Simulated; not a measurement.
# WN2 (R-3m): single point with PBE

Aim: the single point of WN2 with PBE.

Everything below comes from runs of the program. Logs are shortened: lines on timing, memory, paths and dates and some standing lists are left out, and cuts for length are marked.

### Step 1. Starting point

The structure is trigonal, space group R-3m (No. 166). The conventional cell has a = 2.890 Å, b = 2.890 Å, c = 16.400 Å, α = 90.00°, β = 90.00°, γ = 120.00°. W (site symmetry -3m) is surrounded by 6 W at 2.89 Å and 8 N at 2.90 to 3.06 Å. N (site symmetry 3m) has 3 N at 1.70 Å as nearest neighbours.

### Step 2. Single point, PBE

Input file input.yaml:

```yaml
crystal:
  lattice:
    - [1.445, 0.834271139, 5.4666666667]
    - [-1.445, 0.834271139, 5.4666666667]
    - [0.0, -1.668542278, 5.4666666667]
  atoms:
    - { symbol: W, position: [0.0, 0.0, 0.0] }
    - { symbol: "N", position: [0.823, 0.823, 0.823] }
    - { symbol: "N", position: [0.177, 0.177, 0.177] }
kpoints:
  mp_grid: { grid: [11, 11, 11] }
scf:
  occupations: { method: gaussian, width: 0.02 }
hamiltonian:
  xc: pbe
  pseudopotentials: { kind: all_electron, lapw: { basis_error: 0.002 } }
output:
  forces: true
  stress: true
  eigenvalues: true
```

Potentials or basis: all-electron LAPW, scalar-relativistic.

On the command line:

```sh
> dft run input.yaml --threads 2 --pin off --max-ram 6144MiB --backend cpu --events-out ev --progress --plain --runs-dir out
```

Standard output:

```text
Warning: RAYON_NUM_THREADS=2 ignored (pool sized by the plan → 2); use --threads N
LAPW: plane waves up to 10.147 Å⁻¹, error target 2.0e-3 eV per atom; small_component_spin mean_spin; N in spheres of 0.851 Å, 7 of its electrons in bands, Dirac shells []; W in spheres of 1.181 Å, 44 of its electrons in bands, Dirac shells [] (how accurate: hamiltonian.pseudopotentials.lapw.basis_error, Limitations)
Engine: dft, aarch64-unknown-linux-gnu
Pseudopotentials: kind: all_electron
Pseudopotential: W, LAPW, valence charge 44, lapw/all_electron/scalar/gaussian/W, Koelling and Harmon's equation, gaussian nucleus
Pseudopotential: N, LAPW, valence charge 7, lapw/all_electron/scalar/gaussian/N, Koelling and Harmon's equation, gaussian nucleus
Functional definition: PBE
  parameter kappa = 0.804
  parameter beta = 0.06672455060314922
  exchange = pbe_x(kappa = kappa, mu = beta*pi^2/3)
  correlation = pbe_c(beta = beta)
Crystal: 3 atoms, lattice volume = 39.541 Å³
Basis set: ecut = 392.2755016299244 eV, 701 PW (Γ), FFT grids on a1−a3, a2−a3, a3, exchange–correlation at level 2
Bands: 35, of which v1, the nominal top of the filled ones, is band 29 counted from 1 (28 counted from 0)
Symmetry: 12 space group operations
Space group: R-3m (ITA 166), of the structure as read, at distance tolerance 3.4e-5 Å
k-points: 146 of 1331
Non-local potential: W, projectors of the file, none
Non-local potential: N, projectors of the file, none
Initial density: superposition of atomic densities (chi_scale 0.1, normalization cell, long waves kept (reshape's long-wave potential 0.34 eV rms))
Initial wavefunctions: plane waves of lowest kinetic energy (no species holds an atomic orbital)
Functional: x = pbe(κ = 0.804, μ = 0.2195149727645171), c = pbe(β = 0.06672455060314922)
iter 1 solved again at ethr=2.92e-3 eV; its pass at ethr=1.00e-1 eV (dr2=1.69e0 eV) is discarded
SCF iter   1: F=—  HF=-442174.625682 eV  |F-HF|=—  |Δ(HF+E_count)|=         —  Δρ=6.20e-2  dr2=1.70e0  ethr=2.92e-3  ⟨swp⟩=2.0  Hψ=31859  notcnv=0
preconditioner: auto → LDOS  [metal: Δε(μ)=0.002 eV  Ē_g=19.220 eV  σ=0.020 eV  W_gap=0.06  n_scr=16 (ndim 8)  ℏωp=32.3 eV  f_vac=0.017  D(μ)=2.70/eV (n_scr^D=30)  β→1.0]
SCF iter   2: F=—  HF=-442174.079279 eV  |F-HF|=—  |Δ(HF+E_count)|=   5.46e-1  Δρ=2.14e-2  dr2=2.50e-1  ethr=2.92e-3  ⟨swp⟩=3.0  Hψ=15888  notcnv=0
SCF iter   3: F=—  HF=-442174.092532 eV  |F-HF|=—  |Δ(HF+E_count)|=   1.33e-2  Δρ=8.33e-3  dr2=1.03e-1  ethr=4.31e-4  ⟨swp⟩=2.9  Hψ=16699  notcnv=0
SCF iter   4: F=—  HF=-442174.060193 eV  |F-HF|=—  |Δ(HF+E_count)|=         —  Δρ=4.52e-3  dr2=2.50e-2  ethr=1.77e-4  ⟨swp⟩=2.0  Hψ=15309  notcnv=0
the basis was enlarged: its passes take 198.0 KiB over the memory plan, 2 of 2 planned eigensolver slots
iter 5 solved again at ethr=8.30e-7 eV; its pass at ethr=4.30e-5 eV (dr2=4.81e-4 eV) is discarded
SCF iter   5: F=—  HF=-442174.055502 eV  |F-HF|=—  |Δ(HF+E_count)|=   4.69e-3  Δρ=1.00e-3  dr2=4.80e-4  ethr=8.30e-7  ⟨swp⟩=2.0  Hψ=25817  notcnv=0
SCF iter   6: F=—  HF=-442174.055151 eV  |F-HF|=—  |Δ(HF+E_count)|=   3.50e-4  Δρ=2.98e-4  dr2=1.64e-5  ethr=8.27e-7  ⟨swp⟩=3.0  Hψ=14766  notcnv=0
SCF iter   7: F=—  HF=-442174.055154 eV  |F-HF|=—  |Δ(HF+E_count)|=   2.48e-6  Δρ=1.18e-4  dr2=7.11e-6  ethr=2.83e-8  ⟨swp⟩=3.0  Hψ=15334  notcnv=0
SCF iter   8: F=—  HF=-442174.055155 eV  |F-HF|=—  |Δ(HF+E_count)|=   1.21e-6  Δρ=2.85e-5  dr2=6.07e-7  ethr=1.23e-8  ⟨swp⟩=2.5  Hψ=14590  notcnv=0
SCF iter   9: F=-442174.055155 eV  HF=-442174.055155 eV  |F-HF|=1.48e-8  |Δ(HF+E_count)|=   9.20e-8  Δρ=5.79e-6  dr2=2.12e-8  ethr=1.05e-9  ⟨swp⟩=2.2  Hψ=14508  notcnv=0
SCF 1 converged in 9 iterations: F = -442174.055155 eV  dr2 = 2.12e-8
SCF converged after 9 iterations
Free energy (F): -442174.055155 eV
Harris-Foulkes:  -442174.055155 eV  (|F-HF|=1.48e-8)
Internal energy: -442174.054573 eV  (E = F + TS)
E sigma→0 (E₀):  -442174.054864 eV
Entropy (-TS):   -0.000582 eV (-0.194 meV/atom)
Fermi energy:    14.494885 eV
--- Per-component energies (eV) ---
  E_band       = -6407.834412
  E_kinetic    = 494833.404934
  E_xc         = -9195.890483
  E_electrostatic = -927811.569023  (all electrons and nuclei)
  E_smearing   = -0.000582  (= −TS)
  E_closure    = 0.000000  (closes the sum)
  E_atoms      = -442154.273653  (free atoms, spherical and without spin; not in F)
  Σ components = -442174.055155   (vs F -442174.055155, Δ=0.00e0)
  Basis errors (estimates in eV, not in F): energy 9.1e-4 per atom: plane waves 8.6e-4 (5.2e-4 summed), levels above the bands 0.0e0, relativity 7.8e-8, radial functions 4.5e-5, core shells 2.3e-6; eigenvalues (radial functions only) 2.8e-6; not estimated: angular momenta, meshes, grids; target (lapw.basis_error) 2.0e-3; muffin-tin radii N 0.851 Å, W 1.181 Å
--- Forces (eV/Å), atoms counted from 1 ---
  atom   1  W      0.00000000    -0.00000000     0.00000000
  atom   2  N      0.00000000    -0.00000000    -0.31884341
  atom   3  N      0.00000000     0.00000000     0.31884341
  max |Σ_I F_I| component: 1.67e-16 eV/Å
--- Stress (GPa, compression-positive) ---
      -20.588701       0.000000      -0.000000
       -0.000000     -20.588701       0.000000
       -0.000000       0.000000     -15.785539
  P = ⅓ Tr σ = -18.9876 GPa (-189.876 kbar)
--- Band table (eV; the first three rows and the last of 146) ---
  k-point 0: bands = ["-404.0897", "-403.9703", "-403.9703", "-364.9109", "-364.9107", "-219.1274", "-219.1006", "-219.1006", "-218.9987", "-218.9987", "-59.9098", "-24.4270", "-23.5468", "-23.5468", "-14.3049", "-14.2698", "-14.2698", "-14.2217", "-14.2217", "-14.1252", "-14.0873", "-5.6827", "6.3307", "8.1562", "9.2565", "9.2565", "10.0733", "13.4845", "14.2296", "14.2296", "16.4312", "16.7623", "16.7623", "16.8297", "16.8297"]
  k-point 1: bands = ["-404.0897", "-403.9703", "-403.9703", "-364.9109", "-364.9107", "-219.1274", "-219.1006", "-219.1006", "-218.9987", "-218.9987", "-59.9053", "-24.4191", "-23.6077", "-23.5610", "-14.3041", "-14.2713", "-14.2702", "-14.2218", "-14.2209", "-14.1234", "-14.0897", "-5.5442", "6.0742", "8.1287", "8.5070", "9.0684", "11.3615", "13.6020", "13.9790", "14.4970", "15.9740", "16.2670", "16.7333", "16.9834", "17.1060"]
  k-point 2: bands = ["-404.0897", "-403.9703", "-403.9703", "-364.9109", "-364.9107", "-219.1274", "-219.1006", "-219.1006", "-218.9987", "-218.9987", "-59.8932", "-24.3977", "-23.7688", "-23.5990", "-14.3019", "-14.2753", "-14.2712", "-14.2219", "-14.2188", "-14.1184", "-14.0960", "-5.1344", "4.8781", "7.7287", "8.6214", "9.4002", "12.5545", "13.4345", "13.9428", "14.9693", "15.2736", "15.6220", "16.5325", "17.3767", "17.9236"]
  k-point 145: bands = ["-404.0897", "-403.9703", "-403.9703", "-364.9109", "-364.9107", "-219.1274", "-219.1006", "-219.1006", "-218.9987", "-218.9987", "-59.9053", "-24.4196", "-23.6077", "-23.5610", "-14.3041", "-14.2713", "-14.2702", "-14.2218", "-14.2209", "-14.1234", "-14.0897", "-5.5065", "5.5570", "7.6444", "9.0814", "9.6081", "11.2179", "13.8968", "14.2792", "14.4661", "16.1244", "16.5096", "16.6900", "16.9516", "17.1347"]
```

Wall time 39 s (2 threads of Arm Neoverse V1, shared host); peak memory 0.76 GiB.

Results:

```
Free energy            : -442174.0552 eV
Pressure               : -19.0 GPa
Largest force          : 0.319 eV/Å
Band gap on the k mesh : none (metal or under the smearing width)
```

Forces on the atoms (eV/Å):
```
W    0.000  0.000  0.000
N    0.000  0.000 -0.319
N    0.000  0.000  0.319
```

Levels at points of the mesh, in eV from the Fermi level:
```tsv
k point	band 25	band 26	band 27	band 28	band 29	band 30	band 31	band 32	band 33	band 34
(0.00, 0.00, 0.00)	-5.24	-5.24	-4.42	-1.01	-0.27	-0.27	1.94	2.27	2.27	2.33
```

Caveat: so large a pressure means that the cell lies far from this level's equilibrium, or that cutoff or potentials fall short.
